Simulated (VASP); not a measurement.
# NiTe2 (Melonite) (P1) in VASP: convergence with ENCUT

Aim: find how far ENCUT must go before the results for NiTe2 (Melonite) settle, at r2SCAN. This setting moves, with any that are tied to it; all else stays.

All numbers are computed with VASP 6.6.1; they aren't measurements. Logs are shortened: lines on timing, memory, paths and dates and some standing lists are left out, and cuts for length are marked.

### Step 1. The cell of the first run

The typed cell holds 3 atoms: a = 3.861 Å, b = 3.861 Å, c = 5.297 Å, α = 90.00°, β = 90.00°, γ = 120.00°.

The cell isn't the ideal one: atoms moved at random, drawn with an rms of 0.02 Å.

### Step 2. With ENCUT 200 eV

INCAR reads:

```
  PREC = Accurate
  ENCUT = 200
  EDIFF = 1E-6
  ISMEAR = 0
  SIGMA = 0.02
  LREAL = False
  LASPH = True
  NELM = 100
  ALGO = Normal
  ISIF = 2
  LWAVE = False
  LCHARG = False
  ISPIN = 2
  MAGMOM = 0 0 1
  LORBIT = 11
  LMAXMIX = 4
  METAGGA = R2SCAN
  LMIXTAU = True
```

KPOINTS reads:

```
Automatic mesh
0
Gamma
  6 6 4
```

POSCAR reads:

```
NiTe2
1.0
    3.8610000000      0.0000000000      0.0000000000
   -1.9305000000      3.3437240840      0.0000000000
    0.0000000000      0.0000000000      5.2970000000
Te Ni
2 1
Direct
    0.6647260000      0.3341210000      0.7501560000
    0.3307710000      0.6678950000      0.2514230000
    0.0017210000     -0.0020480000      0.0030760000
```

Potentials or basis: VASP PAW PBE potentials, release 64 (Te, Ni).

Launch:

```bash
cat potpaw_PBE.64/Te/POTCAR potpaw_PBE.64/Ni/POTCAR > POTCAR
mpirun -np 1 vasp_std > vasp.out
```

OUTCAR:

```text
PREC = Accurate
   ENCUT = 200
   EDIFF = 1E-6
   ISMEAR = 0
   LREAL = False
   LASPH = True
   NELM = 100
   ISIF = 2
   ISPIN = 2
   LORBIT = 11
   METAGGA = R2SCAN

 Found     76 irreducible k-points:

 Following reciprocal coordinates:
            Coordinates               Weight
  0.000000  0.000000  0.000000      1.000000
  0.166667  0.000000  0.000000      2.000000
  0.000000  0.166667  0.000000      2.000000
 -0.166667  0.166667  0.000000      2.000000
  0.333333  0.000000  0.000000      2.000000
  0.000000  0.333333  0.000000      2.000000
   k-points           NKPTS =     76   k-points in BZ     NKDIM =     76   number of bands    NBANDS=     16
   number of dos      NEDOS =    301   number of ions     NIONS =      3
   total plane-waves  NPLWV =   7776
   dimension x,y,z NGX =    18 NGY =   18 NGZ =   24
   dimension x,y,z NGXF=    36 NGYF=   36 NGZF=   48
   ions per type =               2   1
   NGX,Y,Z   is equivalent  to a cutoff of   7.75,  7.75,  7.53 a.u.
   NGXF,Y,Z  is equivalent  to a cutoff of  15.50, 15.50, 15.06 a.u.
 SYSTEM =  unknown system
   PREC   = accura    normal or accurate (medium, high low for compatibility)
   ISTART =      0    job   : 0-new  1-cont  2-samecut
   ICHARG =      2    charge: 1-file 2-atom 10-const
   ISPIN  =      2    spin polarized calculation?
   LNONCOLLINEAR =      F non collinear calculations
   LSORBIT =      F    spin-orbit coupling
   LASPH  =      T    aspherical Exc in radial PAW
   ENCUT  =  200.0 eV  14.70 Ry    3.83 a.u.   4.45  4.45  6.11*2*pi/ulx,y,z
   NELM   =    100;   NELMIN=  2; NELMDL= -5     # of ELM steps
   EDIFF  = 0.1E-05   stopping-criterion for ELM
[... 177 lines left out ...]
  band No.  band energies     occupation
      1      -6.3189      1.00000
      2      -2.8359      1.00000
      3       1.6274      1.00000
      4       4.2139      1.00000
      5       4.2152      1.00000
      6       5.5866      1.00000
[... 91 lines left out ...]
      3       2.7546      1.00000
      4       3.1025      1.00000
      5       4.3834      1.00000
      6       4.5240      1.00000
[... 8 lines left out ...]
     15      14.5793      0.00000
     16      14.7395      0.00000

 [... further k-points ...]

------------------------ aborting loop because EDIFF is reached ----------------------------------------

  FORCE on cell =-STRESS in cart. coord.  units (eV):
  Direction    XX          YY          ZZ          XY          YZ          ZX
  --------------------------------------------------------------------------------------
  -------------------------------------------------------------------------------------
  Total       -8.3068372     -8.3173675     -8.5996100     -0.0106415     -0.0066970      0.0110669
  in kB     -194.6193739   -194.8660885   -201.4786946     -0.2493169     -0.1569037      0.2592835
  external PRESSURE =    -196.9880523 kB  Pullay stress =       0.0000000 kB

 VOLUME and BASIS-vectors are now :
 -----------------------------------------------------------------------------
  energy-cutoff  :      200.00
  volume of cell :       68.38
      direct lattice vectors                 reciprocal lattice vectors
     3.861000000  0.000000000  0.000000000     0.259000259  0.149533869  0.000000000
    -1.930500000  3.343724084  0.000000000     0.000000000  0.299067739  0.000000000
     0.000000000  0.000000000  5.297000000     0.000000000  0.000000000  0.188786105

 POSITION                                       TOTAL-FORCE (eV/Angst)
 -----------------------------------------------------------------------------------
      1.92149      1.11721      3.97358         0.074289     -0.034921      0.328084
     -0.01226      2.23326      1.33179         0.082633     -0.039577     -0.261937
     -1.91990      3.33688      0.01629        -0.156922      0.074499     -0.066147
 -----------------------------------------------------------------------------------
    total drift:                                0.011868     -0.007507      0.026916

  FREE ENERGIE OF THE ION-ELECTRON SYSTEM (eV)
  ---------------------------------------------------
  free  energy   TOTEN  =       -62.9696228982 eV

  energy  without entropy=      -62.9691848221  energy(sigma->0) =      -62.96940386

 total charge

# of ion       s       p       d       tot
------------------------------------------
    1        1.407   1.909   0.058   3.375
    2        1.407   1.913   0.059   3.379
    3        0.428   0.493   8.579   9.500
--------------------------------------------------
tot          3.242   4.315   8.696  16.253

 magnetization (x)

# of ion       s       p       d       tot
------------------------------------------
    1        0.002   0.000   0.000   0.003
    2        0.002   0.000   0.000   0.003
    3       -0.000  -0.002   0.097   0.095
--------------------------------------------------
tot          0.004  -0.001   0.097   0.100
```

OSZICAR:

```text
N       E                     dE             d eps       ncg     rms          rms(c)
DAV:   1     0.469358972392E+01    0.46936E+01   -0.53177E+03  4984   0.561E+02
DAV:   2    -0.652090772136E+02   -0.69903E+02   -0.68292E+02  5984   0.159E+02
DAV:   3    -0.674531583689E+02   -0.22441E+01   -0.22363E+01  5728   0.309E+01
DAV:   4    -0.674732025991E+02   -0.20044E-01   -0.20043E-01  6536   0.311E+00
DAV:   5    -0.674735268966E+02   -0.32430E-03   -0.32430E-03  5728   0.333E-01    0.153E+01
DAV:   6    -0.691934452319E+02   -0.17199E+01   -0.52132E+01  4880   0.103E+02    0.184E+01
DAV:   7    -0.630171160254E+02    0.61763E+01   -0.95897E+00  5160   0.540E+01    0.635E+00
DAV:   8    -0.631062409040E+02   -0.89125E-01   -0.37864E+00  5536   0.276E+01    0.558E+00
DAV:   9    -0.629033284107E+02    0.20291E+00   -0.10607E+00  5024   0.134E+01    0.117E+00
DAV:  10    -0.629697246590E+02   -0.66396E-01   -0.72338E-02  5232   0.189E+00    0.911E-01
DAV:  11    -0.629671968342E+02    0.25278E-02   -0.64846E-03  5752   0.962E-01    0.436E-01
DAV:  12    -0.629693245294E+02   -0.21277E-02   -0.15075E-03  5928   0.317E-01    0.187E-01
DAV:  13    -0.629696063330E+02   -0.28180E-03   -0.50050E-04  5544   0.147E-01    0.973E-02
DAV:  14    -0.629696222417E+02   -0.15909E-04   -0.39657E-05  5464   0.579E-02    0.451E-02
DAV:  15    -0.629696228982E+02   -0.65647E-06   -0.64584E-06  6016   0.228E-02
   1 F= -.62969623E+02 E0= -.62969404E+02  d E =-.438076E-03  mag=     0.1110
```

stdout:

```text
POSCAR found type information on POSCAR TeNi
 POSCAR found :  2 types and       3 ions
 scaLAPACK will be used
 -----------------------------------------------------------------------------
|                                                                             |
|                                                                             |
|     You enforced a specific xc type in the INCAR file but a different       |
|     I HOPE YOU KNOW WHAT YOU ARE DOING!                                     |
|                                                                             |
 -----------------------------------------------------------------------------

 LDA part: xc-table for (None), standard interpolation
 POSCAR, INCAR and KPOINTS ok, starting setup
 FFT: planning ... GRIDC
 FFT: planning ... GRID_SOFT
 FFT: planning ... GRID
 WAVECAR not read
 entering main loop
```

Run time: 2.1 min. Hardware: 1 thread of Intel Xeon Platinum 8259CL at 2.50GHz (Skylake/Cascade Lake), shared host; peak memory 0.15 GiB.

What came out:

```yaml
Free_energy: -62.9696 eV
Largest_force: 0.338 eV/Å
Band_gap_on_the_k_mesh: none (metal or under the smearing width)
Net_moment: 0.11 μB per cell
Site_moments: Te +0.00; Ni +0.10 μB
Valence_electrons_inside_the_program's_atomic_spheres: Te 3.38; Ni 9.50
```

### Step 3. With ENCUT 250 eV

Changes to INCAR since step 2:

```diff
@@ -1,3 +1,3 @@
   PREC = Accurate
-  ENCUT = 200
+  ENCUT = 250
   EDIFF = 1E-6
```

KPOINTS is that of step 2.

POSCAR is that of step 2.

Potentials or basis: VASP PAW PBE potentials, release 64 (Te, Ni).

Launch:

```bash
cat potpaw_PBE.64/Te/POTCAR potpaw_PBE.64/Ni/POTCAR > POTCAR
mpirun -np 1 vasp_std > vasp.out
```

Run time: 3.5 min. Hardware: 1 thread of Intel Xeon Platinum 8259CL at 2.50GHz (Skylake/Cascade Lake), shared host; peak memory 0.18 GiB.

What came out:

| Property | Result |
| --- | --- |
| Free energy | -63.4332 eV |
| Largest force | 0.312 eV/Å |
| Band gap on the k mesh | none (metal or under the smearing width) |
| Net moment | 0.11 μB per cell |
| Site moments | Te -0.00; Ni +0.10 μB |
| Valence electrons inside the program's atomic spheres | Te 3.37; Ni 9.35 |

### Step 4. With ENCUT 300 eV

Changes to INCAR since step 3:

```diff
@@ -1,3 +1,3 @@
   PREC = Accurate
-  ENCUT = 250
+  ENCUT = 300
   EDIFF = 1E-6
```

KPOINTS is that of step 3.

POSCAR is that of step 3.

Launch:

```bash
cat potpaw_PBE.64/Te/POTCAR potpaw_PBE.64/Ni/POTCAR > POTCAR
mpirun -np 1 vasp_std > vasp.out
```

It took 3.8 min on 1 thread of Intel Xeon Platinum 8259CL at 2.50GHz (Skylake/Cascade Lake), shared host; peak memory 0.21 GiB.

What came out:

- Free energy: -63.4644 eV
- Largest force: 0.316 eV/Å
- Band gap on the k mesh: none (metal or under the smearing width)
- Net moment: 0.11 μB per cell
- Site moments: Te -0.00; Ni +0.10 μB
- Valence electrons inside the program's atomic spheres: Te 3.37; Ni 9.32

### Step 5. With ENCUT 350 eV

Changes to INCAR since step 4:

```diff
@@ -1,3 +1,3 @@
   PREC = Accurate
-  ENCUT = 300
+  ENCUT = 350
   EDIFF = 1E-6
```

KPOINTS is that of step 4.

POSCAR is that of step 4.

Launch:

```bash
cat potpaw_PBE.64/Te/POTCAR potpaw_PBE.64/Ni/POTCAR > POTCAR
mpirun -np 1 vasp_std > vasp.out
```

Wall time 3.5 min (1 thread of Intel Xeon Platinum 8259CL at 2.50GHz (Skylake/Cascade Lake), shared host); peak memory 0.22 GiB.

Results:

| Item | Value |
| --- | --- |
| Free energy | -63.4646 eV |
| Pressure | -0.7 GPa |
| Largest force | 0.328 eV/Å |
| Band gap on the k mesh | none (metal or under the smearing width) |
| Net moment | 0.11 μB per cell |
| Site moments | Te -0.00; Ni +0.10 μB |
| Valence electrons inside the program's atomic spheres | Te 3.37; Ni 9.33 |

### Step 6. With ENCUT 400 eV

Changes to INCAR since step 5:

```diff
@@ -1,3 +1,3 @@
   PREC = Accurate
-  ENCUT = 350
+  ENCUT = 400
   EDIFF = 1E-6
```

KPOINTS is that of step 5.

POSCAR is that of step 5.

Potentials or basis: VASP PAW PBE potentials, release 64 (Te, Ni).

Launch:

```bash
cat potpaw_PBE.64/Te/POTCAR potpaw_PBE.64/Ni/POTCAR > POTCAR
mpirun -np 1 vasp_std > vasp.out
```

Run time: 6.7 min. Hardware: 1 thread of Intel Xeon Platinum 8259CL at 2.50GHz (Skylake/Cascade Lake), shared host; peak memory 0.26 GiB.

Results:

```
Free energy                                           : -63.4651 eV
Pressure                                              : -0.7 GPa
Largest force                                         : 0.321 eV/Å
Band gap on the k mesh                                : none (metal or under the smearing width)
Net moment                                            : 0.11 μB per cell
Site moments                                          : Te -0.00; Ni +0.10 μB
Valence electrons inside the program's atomic spheres : Te 3.37; Ni 9.33
```

### Step 7. With ENCUT 450 eV

Changes to INCAR since step 6:

```diff
@@ -1,3 +1,3 @@
   PREC = Accurate
-  ENCUT = 400
+  ENCUT = 450
   EDIFF = 1E-6
```

KPOINTS is that of step 6.

POSCAR is that of step 6.

Launch:

```bash
cat potpaw_PBE.64/Te/POTCAR potpaw_PBE.64/Ni/POTCAR > POTCAR
mpirun -np 1 vasp_std > vasp.out
```

It took 7.6 min on 1 thread of Intel Xeon Platinum 8259CL at 2.50GHz (Skylake/Cascade Lake), shared host; peak memory 0.29 GiB.

What came out:

- Free energy: -63.4667 eV
- Pressure: -0.6 GPa
- Largest force: 0.323 eV/Å
- Band gap on the k mesh: none (metal or under the smearing width)
- Net moment: 0.11 μB per cell
- Site moments: Te -0.00; Ni +0.10 μB
- Valence electrons inside the program's atomic spheres: Te 3.37; Ni 9.34

### Step 8. With ENCUT 500 eV

Changes to INCAR since step 7:

```diff
@@ -1,3 +1,3 @@
   PREC = Accurate
-  ENCUT = 450
+  ENCUT = 500
   EDIFF = 1E-6
```

KPOINTS is that of step 7.

POSCAR is that of step 7.

Launch:

```bash
cat potpaw_PBE.64/Te/POTCAR potpaw_PBE.64/Ni/POTCAR > POTCAR
mpirun -np 1 vasp_std > vasp.out
```

Wall time 8.4 min (1 thread of Intel Xeon Platinum 8259CL at 2.50GHz (Skylake/Cascade Lake), shared host); peak memory 0.3 GiB.

What came out:

```
Free energy                                           : -63.4679 eV
Pressure                                              : -0.5 GPa
Largest force                                         : 0.323 eV/Å
Band gap on the k mesh                                : none (metal or under the smearing width)
Net moment                                            : 0.11 μB per cell
Site moments                                          : Te -0.00; Ni +0.10 μB
Valence electrons inside the program's atomic spheres : Te 3.37; Ni 9.34
```

### Step 9. With ENCUT 600 eV

Changes to INCAR since step 8:

```diff
@@ -1,3 +1,3 @@
   PREC = Accurate
-  ENCUT = 500
+  ENCUT = 600
   EDIFF = 1E-6
```

KPOINTS is that of step 8.

POSCAR is that of step 8.

Potentials or basis: VASP PAW PBE potentials, release 64 (Te, Ni).

Launch:

```bash
cat potpaw_PBE.64/Te/POTCAR potpaw_PBE.64/Ni/POTCAR > POTCAR
mpirun -np 1 vasp_std > vasp.out
```

Run time: 8.9 min. Hardware: 1 thread of Intel Xeon Platinum 8259CL at 2.50GHz (Skylake/Cascade Lake), shared host; peak memory 0.36 GiB.

What came out:

```yaml
Free_energy: -63.4694 eV
Pressure: -0.6 GPa
Largest_force: 0.322 eV/Å
Band_gap_on_the_k_mesh: none (metal or under the smearing width)
Net_moment: 0.11 μB per cell
Site_moments: Te -0.00; Ni +0.10 μB
Valence_electrons_inside_the_program's_atomic_spheres: Te 3.37; Ni 9.34
```

### Step 10. With ENCUT 800 eV

Changes to INCAR since step 9:

```diff
@@ -1,3 +1,3 @@
   PREC = Accurate
-  ENCUT = 600
+  ENCUT = 800
   EDIFF = 1E-6
```

KPOINTS is that of step 9.

POSCAR is that of step 9.

Launch:

```bash
cat potpaw_PBE.64/Te/POTCAR potpaw_PBE.64/Ni/POTCAR > POTCAR
mpirun -np 1 vasp_std > vasp.out
```

Run time: 14 min. Hardware: 1 thread of Intel Xeon Platinum 8259CL at 2.50GHz (Skylake/Cascade Lake), shared host; peak memory 0.5 GiB.

Results (log left out):

```
Free energy                                           : -63.4719 eV
Pressure                                              : -0.5 GPa
Largest force                                         : 0.324 eV/Å
Band gap on the k mesh                                : none (metal or under the smearing width)
Net moment                                            : 0.11 μB per cell
Site moments                                          : Te -0.00; Ni +0.10 μB
Valence electrons inside the program's atomic spheres : Te 3.37; Ni 9.34
```

### Step 11. The series at a glance

| ENCUT | energy less the tightest run, at zero smearing (meV/atom) | largest force (eV/Å) | largest site moment (μB) | SCF cycles | CPU time (s) | peak memory (GiB) |
| --- | --- | --- | --- | --- | --- | --- |
| 200 eV | 167.43 | 0.338 | 0.10 | 15 | 120 | 0.15 |
| 250 eV | 12.90 | 0.312 | 0.10 | 17 | 210 | 0.18 |
| 300 eV | 2.51 | 0.316 | 0.10 | 17 | 230 | 0.21 |
| 350 eV | 2.44 | 0.328 | 0.10 | 16 | 210 | 0.22 |
| 400 eV | 2.29 | 0.321 | 0.10 | 16 | 400 | 0.26 |
| 450 eV | 1.74 | 0.323 | 0.10 | 16 | 460 | 0.29 |
| 500 eV | 1.33 | 0.323 | 0.10 | 17 | 510 | 0.3 |
| 600 eV | 0.84 | 0.322 | 0.10 | 17 | 530 | 0.36 |
| 800 eV | 0.00 | 0.324 | 0.10 | 17 | 830 | 0.5 |

Against the tightest run, the energy stays within 1 meV/atom from 600 eV on; the largest force stays within 0.005 eV/Å from 350 eV on; the largest site moment stays within 0.02 μB from 200 eV on. The tightest run that finished is the yardstick and may itself not be fully converged.

Caveats: the PAW data sets were made with another functional, which shifts forces and pressure a little.
